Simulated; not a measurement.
**Cl under changes of volume**

One of the cells (29.048 Å³/atom); the others are scaled copies at fixed shape and fractional positions:

```
Cl
1.0
     3.14500   -2.25000    0.00000
     3.14500    2.25000    0.00000
     0.00000    0.00000    8.21000
Cl
4
Direct
  0.37000 0.63000 0.40000
  0.13000 0.87000 0.90000
  0.63000 0.37000 0.60000
  0.87000 0.13000 0.10000
```

```yaml
Program: an electronic-structure code
Functional: r2SCAN
Potentials_or_basis: all-electron LAPW, scalar-relativistic
Cutoff: 282 eV (chosen from the basis error)
Basis_error_allowed: 0.002 eV/atom
k_mesh: 7 × 7 × 4
Occupations: fermi-dirac, width 0.05 eV
Spin: no spin polarisation
```

| volume (Å³/atom) | energy over the lowest point (meV/atom) | pressure (GPa) | gap on the mesh (eV) | largest force (eV/Å) |
| --- | --- | --- | --- | --- |
| 27.305 | 4.21 | 1.3 | 3.12 | 0.597 |
| 27.886 | 0.87 | 0.6 | 3.04 | 0.323 |
| 28.467 | 0.00 | -0.1 | 2.95 | 0.094 |
| 29.048 | 1.36 | -0.7 | 2.88 | 0.201 |
| 29.629 | ? | ? | ? | ? |
| 30.210 | 9.82 | -1.6 | 2.73 | 0.621 |
| 30.791 | 16.50 | -2.0 | 2.66 | 0.813 |

**Question.** What does the run at 29.629 Å³/atom give?

**Answer.** Energy over the lowest point 4.71 meV/atom; pressure -1.2 GPa; gap on the mesh 2.80 eV; largest force 0.416 eV/Å.

Worked out: A Birch-Murnaghan fit of order 3 (a polynomial in V^(-2/3)) to the other rows has its minimum at 28.39 Å³/atom with B0 = V·E''(V) = 30 GPa and B' = 4.6 at fixed shape and positions, which overstates the stiffness. It gives 4.71 meV/atom at 29.629 Å³/atom, against the run's 4.71, and -dE/dV = -1.2 GPa, against -1.2. A straight line through the other rows of the gap, of slope -3.83 eV per unit of ln V, gives 2.80 eV, against the run's 2.80.

Energies are extrapolated to zero smearing.

Caveats: an odd mesh through Γ misses points on the zone boundary, where band edges often lie.

Timing: 7 timed runs behind this (r2SCAN single point; inputs of 4 atoms) took 35 to 37 s of wall time each (median 36 s), on 2 threads of Intel Xeon at 2.5 GHz (Skylake/Cascade Lake). Launch command: `dft run input.yaml --threads 2 --pin off --max-ram 8192MiB --backend cpu --events-out ev --progress --plain --runs-dir out`. The hosts were shared, so the times are rough. The program was a development build.
